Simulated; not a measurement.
# TiRh (Pm-3m): further runs

Aim: see how the results for TiRh move with the level of theory and the settings. Levels: PBE, LDA. Tasks: single point.

Everything below comes from runs of the program. Logs are shortened: lines on timing, memory, paths and dates and some standing lists are left out, and cuts for length are marked.

## 1. Starting point

It takes space group Pm-3m (No. 221, cubic). The conventional cell has a = 3.115 Å, b = 3.115 Å, c = 3.115 Å, α = 90.00°, β = 90.00°, γ = 90.00°. Around Rh (site symmetry m-3m) lie 8 Ti at 2.70 Å. Ti (site symmetry m-3m) is surrounded by 8 Rh at 2.70 Å.

The cell comes from a database or a generator and needn't be the stable form of this composition.

## 2. Single point, PBE

File input.yaml:

```yaml
crystal:
  lattice:
    - [3.115202, 0.0, 0.0]
    - [0.0, 3.115202, 0.0]
    - [0.0, 0.0, 3.115202]
  atoms:
    - { symbol: Rh, position: [0.0, 0.0, 0.0] }
    - { symbol: Ti, position: [0.5, 0.5, 0.5] }
kpoints:
  mp_grid: { grid: [9, 9, 9] }
scf:
  occupations: { method: gaussian, width: 0.05 }
hamiltonian:
  xc: pbe
  pseudopotentials: { kind: all_electron, lapw: { basis_error: 0.001 } }
output:
  forces: true
  stress: true
  eigenvalues: true
```

Potentials or basis: all-electron LAPW, scalar-relativistic.

On the command line:

```
$ dft run input.yaml --threads 1 --pin off --max-ram 3072MiB --backend cpu --events-out ev --progress --plain --runs-dir out
```

What it wrote:

```text
Warning: RAYON_NUM_THREADS=1 ignored (pool sized by the plan → 1); use --threads N
LAPW: plane waves up to 8.313 Å⁻¹, error target 1.0e-3 eV per atom; small_component_spin mean_spin; Ti in spheres of 1.322 Å, 12 of its electrons in bands, Dirac shells []; Rh in spheres of 1.375 Å, 27 of its electrons in bands, Dirac shells [] (how accurate: hamiltonian.pseudopotentials.lapw.basis_error, Limitations)
Engine: dft, aarch64-unknown-linux-gnu
Pseudopotentials: kind: all_electron
Pseudopotential: Rh, LAPW, valence charge 27, lapw/all_electron/scalar/gaussian/Rh, Koelling and Harmon's equation, gaussian nucleus
Pseudopotential: Ti, LAPW, valence charge 12, lapw/all_electron/scalar/gaussian/Ti, Koelling and Harmon's equation, gaussian nucleus
Functional definition: PBE
  parameter kappa = 0.804
  parameter beta = 0.06672455060314922
  exchange = pbe_x(kappa = kappa, mu = beta*pi^2/3)
  correlation = pbe_c(beta = beta)
Crystal: 2 atoms, lattice volume = 30.231 Å³
Basis set: ecut = 263.3073016959004 eV, 257 PW (Γ), exchange–correlation at level 2
Bands: 24, of which v1, the nominal top of the filled ones, is band 20 counted from 1 (19 counted from 0)
Symmetry: 48 space group operations
Space group: Pm-3m (ITA 221), of the structure as read, at distance tolerance 3.1e-5 Å
k-points: 35 of 729
Non-local potential: Rh, projectors of the file, none
Non-local potential: Ti, projectors of the file, none
Initial density: superposition of atomic densities (chi_scale 0.1, normalization cell, long waves kept (reshape's long-wave potential 0.00 eV rms))
Initial wavefunctions: plane waves of lowest kinetic energy (no species holds an atomic orbital)
Functional: x = pbe(κ = 0.804, μ = 0.2195149727645171), c = pbe(β = 0.06672455060314922)
iter 1 solved again at ethr=2.21e-3 eV; its pass at ethr=1.00e-1 eV (dr2=8.64e-1 eV) is discarded
SCF iter   1: F=—  HF=-153422.983446 eV  |F-HF|=—  |Δ(HF+E_count)|=         —  Δρ=5.06e-2  dr2=8.65e-1  ethr=2.21e-3  ⟨swp⟩=2.0  Hψ=5669  notcnv=0
preconditioner: auto → none  [metal: Δε(μ)=0.011 eV  Ē_g=4.692 eV  σ=0.050 eV  W_gap=0.13  n_scr=6 (ndim 8)  ℏωp=24.4 eV  f_vac=0.000  D(μ)=6.11/eV (n_scr^D=92)  sad-step TF]
SCF iter   2: F=—  HF=-153424.166568 eV  |F-HF|=—  |Δ(HF+E_count)|=    1.18e0  Δρ=9.12e-2  dr2=4.59e0  ethr=2.21e-3  ⟨swp⟩=2.5  Hψ=2513  notcnv=0  recentre
SCF iter   3: F=—  HF=-153422.177962 eV  |F-HF|=—  |Δ(HF+E_count)|=    1.99e0  Δρ=2.30e-2  dr2=1.90e-1  ethr=2.21e-3  ⟨swp⟩=2.3  Hψ=2497  notcnv=0
iter 4 solved again at ethr=2.94e-5 eV; its pass at ethr=4.88e-4 eV (dr2=1.15e-2 eV) is discarded
SCF iter   4: F=—  HF=-153422.064283 eV  |F-HF|=—  |Δ(HF+E_count)|=   1.14e-1  Δρ=5.64e-3  dr2=1.15e-2  ethr=2.94e-5  ⟨swp⟩=2.0  Hψ=4349  notcnv=0
SCF iter   5: F=—  HF=-153422.063034 eV  |F-HF|=—  |Δ(HF+E_count)|=         —  Δρ=3.80e-3  dr2=7.62e-3  ethr=2.94e-5  ⟨swp⟩=2.0  Hψ=2510  notcnv=0
the basis was enlarged: its passes take 181.3 KiB over the memory plan, 1 of 1 planned eigensolver slots
SCF iter   6: F=—  HF=-153422.061050 eV  |F-HF|=—  |Δ(HF+E_count)|=   1.98e-3  Δρ=8.50e-4  dr2=3.30e-4  ethr=1.95e-5  ⟨swp⟩=2.0  Hψ=2506  notcnv=0
SCF iter   7: F=—  HF=-153422.060959 eV  |F-HF|=—  |Δ(HF+E_count)|=   9.05e-5  Δρ=1.13e-4  dr2=2.37e-6  ethr=8.47e-7  ⟨swp⟩=2.0  Hψ=2509  notcnv=0
SCF iter   8: F=—  HF=-153422.060960 eV  |F-HF|=—  |Δ(HF+E_count)|=   9.42e-7  Δρ=3.09e-5  dr2=2.14e-7  ethr=6.09e-9  ⟨swp⟩=2.1  Hψ=2511  notcnv=0
SCF iter   9: F=-153422.060960 eV  HF=-153422.060960 eV  |F-HF|=3.29e-8  |Δ(HF+E_count)|=   2.99e-8  Δρ=5.59e-6  dr2=1.22e-8  ethr=5.50e-10  ⟨swp⟩=2.0  Hψ=2509  notcnv=0
SCF 1 converged in 9 iterations: F = -153422.060960 eV  dr2 = 1.22e-8
SCF converged after 9 iterations
Free energy (F): -153422.060960 eV
Harris-Foulkes:  -153422.060960 eV  (|F-HF|=3.29e-8)
Internal energy: -153422.054266 eV  (E = F + TS)
E sigma→0 (E₀):  -153422.057613 eV
Entropy (-TS):   -0.006695 eV (-3.347 meV/atom)
Fermi energy:    19.601455 eV
--- Per-component energies (eV) ---
  E_band       = -3004.182662
  E_kinetic    = 159078.240252
  E_xc         = -4929.004877
  E_electrostatic = -307571.289640  (all electrons and nuclei)
  E_smearing   = -0.006695  (= −TS)
  E_closure    = 0.000000  (closes the sum)
  E_atoms      = -153406.647636  (free atoms, spherical and without spin; not in F)
  Σ components = -153422.060960   (vs F -153422.060960, Δ=0.00e0)
  Basis errors (estimates in eV, not in F): energy 2.0e-4 per atom: plane waves 1.7e-4 (8.7e-5 summed), levels above the bands 0.0e0, relativity 3.2e-8, radial functions 3.2e-5, core shells 3.4e-7; eigenvalues (radial functions only) 2.0e-6; not estimated: angular momenta, meshes, grids; target (lapw.basis_error) 1.0e-3; muffin-tin radii Ti 1.322 Å, Rh 1.375 Å
--- Forces (eV/Å), atoms counted from 1 ---
  atom   1  Rh    -0.00000000    -0.00000000     0.00000000
  atom   2  Ti    -0.00000000    -0.00000000     0.00000000
  max |Σ_I F_I| component: 8.02e-30 eV/Å
--- Stress (GPa, compression-positive) ---
       -0.899597       0.000000       0.000000
        0.000000      -0.899597       0.000000
        0.000000       0.000000      -0.899597
  P = ⅓ Tr σ = -0.8996 GPa (-8.996 kbar)
--- Band table (eV; the first three rows and the last of 35) ---
  k-point 0: bands = ["-277.4331", "-277.4331", "-277.4170", "-277.4170", "-277.4170", "-59.3038", "-38.0127", "-27.1665", "-27.1665", "-27.1665", "-14.1582", "-14.1582", "-14.1582", "12.1003", "14.4435", "14.4435", "17.2409", "17.2409", "17.2409", "20.3393", "20.3393", "21.9793", "21.9793", "21.9793"]
  k-point 1: bands = ["-277.4331", "-277.4331", "-277.4170", "-277.4170", "-277.4170", "-59.3032", "-38.0110", "-27.1755", "-27.1654", "-27.1654", "-14.1823", "-14.1576", "-14.1576", "12.3386", "14.5482", "14.5994", "17.2016", "17.2016", "17.3031", "20.1584", "20.4036", "21.6303", "21.6303", "21.8816"]
  k-point 2: bands = ["-277.4331", "-277.4331", "-277.4170", "-277.4170", "-277.4170", "-59.3016", "-38.0068", "-27.1982", "-27.1627", "-27.1627", "-14.2430", "-14.1561", "-14.1561", "13.0081", "14.8447", "15.0138", "17.1082", "17.1082", "17.4725", "19.6713", "20.5416", "20.9152", "20.9152", "21.6230"]
  k-point 34: bands = ["-277.4331", "-277.4331", "-277.4170", "-277.4170", "-277.4170", "-59.2884", "-37.9619", "-27.2317", "-27.2313", "-27.2313", "-14.3156", "-14.3156", "-14.3139", "15.4834", "15.5925", "15.5925", "17.5939", "17.5939", "17.6914", "19.0089", "19.0089", "21.8616", "21.8616", "26.7433"]
```

It took 9.1 s on 1 thread of Arm Neoverse V2, shared host; peak memory 0.3 GiB.

Results:

```yaml
Free_energy: -153422.0610 eV
Pressure: -0.9 GPa
Band_gap_on_the_k_mesh: none (metal or under the smearing width)
```

## 3. Single point, LDA

Edit input.yaml of step 2 so:

```diff
@@ -11,5 +11,5 @@
 scf:
-  occupations: { method: gaussian, width: 0.05 }
+  occupations: { method: gaussian, width: 0.02 }
 hamiltonian:
-  xc: pbe
+  xc: lda
   pseudopotentials: { kind: all_electron, lapw: { basis_error: 0.001 } }
```

Potentials or basis: all-electron LAPW, scalar-relativistic.

On the command line:

```
$ dft run input.yaml --threads 1 --pin off --max-ram 3072MiB --backend cpu --events-out ev --progress --plain --runs-dir out
```

What it wrote:

```text
Warning: RAYON_NUM_THREADS=1 ignored (pool sized by the plan → 1); use --threads N
LAPW: plane waves up to 8.299 Å⁻¹, error target 1.0e-3 eV per atom; small_component_spin mean_spin; Ti in spheres of 1.321 Å, 12 of its electrons in bands, Dirac shells []; Rh in spheres of 1.377 Å, 27 of its electrons in bands, Dirac shells [] (how accurate: hamiltonian.pseudopotentials.lapw.basis_error, Limitations)
[... 4 set-up lines as earlier in the session ...]
Functional definition: SPW92
  exchange = slater_x
  correlation = pw_c
Crystal: 2 atoms, lattice volume = 30.231 Å³
Basis set: ecut = 262.3915553984218 eV, 257 PW (Γ), exchange–correlation at level 2
Bands: 24, of which v1, the nominal top of the filled ones, is band 20 counted from 1 (19 counted from 0)
[... 2 set-up lines as earlier in the session ...]
k-points: 35 of 729
[... 4 set-up lines as earlier in the session ...]
Functional: x = slater, c = lda
iter 1 solved again at ethr=2.24e-3 eV; its pass at ethr=1.00e-1 eV (dr2=8.75e-1 eV) is discarded
SCF iter   1: F=—  HF=-153249.621614 eV  |F-HF|=—  |Δ(HF+E_count)|=         —  Δρ=5.06e-2  dr2=8.76e-1  ethr=2.24e-3  ⟨swp⟩=2.0  Hψ=5670  notcnv=0
preconditioner: auto → none  [metal: Δε(μ)=0.015 eV  Ē_g=4.713 eV  σ=0.020 eV  W_gap=0.39  n_scr=6 (ndim 8)  ℏωp=24.4 eV  f_vac=0.000  D(μ)=8.96/eV (n_scr^D=202)  sad-step TF]
SCF iter   2: F=—  HF=-153250.934758 eV  |F-HF|=—  |Δ(HF+E_count)|=    1.31e0  Δρ=9.42e-2  dr2=4.89e0  ethr=2.24e-3  ⟨swp⟩=2.6  Hψ=2519  notcnv=0  recentre
SCF iter   3: F=—  HF=-153248.748976 eV  |F-HF|=—  |Δ(HF+E_count)|=    2.19e0  Δρ=2.08e-2  dr2=1.48e-1  ethr=2.24e-3  ⟨swp⟩=2.3  Hψ=2500  notcnv=0
iter 4 solved again at ethr=1.46e-5 eV; its pass at ethr=3.79e-4 eV (dr2=5.70e-3 eV) is discarded
SCF iter   4: F=—  HF=-153248.636534 eV  |F-HF|=—  |Δ(HF+E_count)|=   1.12e-1  Δρ=4.39e-3  dr2=5.70e-3  ethr=1.46e-5  ⟨swp⟩=2.0  Hψ=4367  notcnv=0
SCF iter   5: F=—  HF=-153248.633804 eV  |F-HF|=—  |Δ(HF+E_count)|=         —  Δρ=1.61e-3  dr2=1.14e-3  ethr=1.46e-5  ⟨swp⟩=2.0  Hψ=2520  notcnv=0
the basis was enlarged: its passes take 87.5 KiB over the memory plan, 1 of 1 planned eigensolver slots
SCF iter   6: F=—  HF=-153248.633449 eV  |F-HF|=—  |Δ(HF+E_count)|=   3.56e-4  Δρ=3.60e-4  dr2=6.34e-5  ethr=2.93e-6  ⟨swp⟩=2.0  Hψ=2504  notcnv=0
SCF iter   7: F=—  HF=-153248.633436 eV  |F-HF|=—  |Δ(HF+E_count)|=   1.30e-5  Δρ=6.33e-5  dr2=5.93e-7  ethr=1.63e-7  ⟨swp⟩=2.0  Hψ=2504  notcnv=0
SCF iter   8: F=—  HF=-153248.633436 eV  |F-HF|=—  |Δ(HF+E_count)|=   1.67e-7  Δρ=5.49e-5  dr2=1.41e-6  ethr=1.52e-9  ⟨swp⟩=2.1  Hψ=2507  notcnv=0
SCF iter   9: F=—  HF=-153248.633435 eV  |F-HF|=—  |Δ(HF+E_count)|=   3.62e-7  Δρ=1.57e-5  dr2=1.19e-7  ethr=1.52e-9  ⟨swp⟩=2.0  Hψ=2504  notcnv=0
SCF iter  10: F=-153248.633435 eV  HF=-153248.633435 eV  |F-HF|=5.30e-9  |Δ(HF+E_count)|=   3.25e-8  Δρ=2.12e-6  dr2=2.18e-9  ethr=3.04e-10  ⟨swp⟩=2.0  Hψ=2504  notcnv=0
SCF 1 converged in 10 iterations: F = -153248.633435 eV  dr2 = 2.18e-9
SCF converged after 10 iterations
Free energy (F): -153248.633435 eV
Harris-Foulkes:  -153248.633435 eV  (|F-HF|=5.30e-9)
Internal energy: -153248.631295 eV  (E = F + TS)
E sigma→0 (E₀):  -153248.632365 eV
Entropy (-TS):   -0.002140 eV (-1.070 meV/atom)
Fermi energy:    19.252325 eV
--- Per-component energies (eV) ---
  E_band       = -3014.834418
  E_kinetic    = 158842.102312
  E_xc         = -4752.224347
  E_electrostatic = -307338.509260  (all electrons and nuclei)
  E_smearing   = -0.002140  (= −TS)
  E_closure    = 0.000000  (closes the sum)
  E_atoms      = -153231.033743  (free atoms, spherical and without spin; not in F)
  Σ components = -153248.633435   (vs F -153248.633435, Δ=0.00e0)
  Basis errors (estimates in eV, not in F): energy 2.1e-4 per atom: plane waves 1.7e-4 (8.8e-5 summed), levels above the bands 0.0e0, relativity 4.3e-9, radial functions 4.1e-5, core shells 3.6e-7; eigenvalues (radial functions only) 2.0e-6; not estimated: angular momenta, meshes, grids; target (lapw.basis_error) 1.0e-3; muffin-tin radii Ti 1.321 Å, Rh 1.377 Å
--- Forces (eV/Å), atoms counted from 1 ---
  atom   1  Rh    -0.00000000     0.00000000     0.00000000
  atom   2  Ti    -0.00000000     0.00000000     0.00000000
  max |Σ_I F_I| component: 2.24e-30 eV/Å
--- Stress (GPa, compression-positive) ---
      -13.052993       0.000000       0.000000
        0.000000     -13.052993       0.000000
        0.000000       0.000000     -13.052993
  P = ⅓ Tr σ = -13.0530 GPa (-130.530 kbar)
--- Band table (eV; the first three rows and the last of 35) ---
  k-point 0: bands = ["-277.9268", "-277.9268", "-277.9092", "-277.9092", "-277.9092", "-59.4537", "-37.7570", "-27.3805", "-27.3805", "-27.3805", "-14.2076", "-14.2076", "-14.2076", "11.7631", "14.1024", "14.1024", "16.9070", "16.9070", "16.9070", "19.9866", "19.9866", "21.6497", "21.6497", "21.6497"]
  k-point 1: bands = ["-277.9268", "-277.9268", "-277.9092", "-277.9092", "-277.9092", "-59.4531", "-37.7553", "-27.3895", "-27.3794", "-27.3794", "-14.2326", "-14.2070", "-14.2070", "12.0021", "14.2072", "14.2597", "16.8690", "16.8690", "16.9703", "19.8052", "20.0516", "21.2955", "21.2955", "21.5499"]
  k-point 2: bands = ["-277.9268", "-277.9268", "-277.9092", "-277.9092", "-277.9092", "-59.4514", "-37.7508", "-27.4123", "-27.3766", "-27.3766", "-14.2954", "-14.2055", "-14.2055", "12.6734", "14.5041", "14.6781", "16.7791", "16.7791", "17.1431", "19.3169", "20.1915", "20.5711", "20.5711", "21.2857"]
  k-point 34: bands = ["-277.9268", "-277.9268", "-277.9092", "-277.9092", "-277.9092", "-59.4381", "-37.7035", "-27.4464", "-27.4460", "-27.4460", "-14.3703", "-14.3703", "-14.3685", "15.1679", "15.2798", "15.2798", "17.2458", "17.2458", "17.3391", "18.6729", "18.6729", "21.4967", "21.4967", "26.4130"]
```

Run time: 9 s. Hardware: 1 thread of Arm Neoverse V2, shared host; peak memory 0.3 GiB.

What came out:

```yaml
Free_energy: -153248.6334 eV
Pressure: -13.1 GPa
Band_gap_on_the_k_mesh: none (metal or under the smearing width)
```
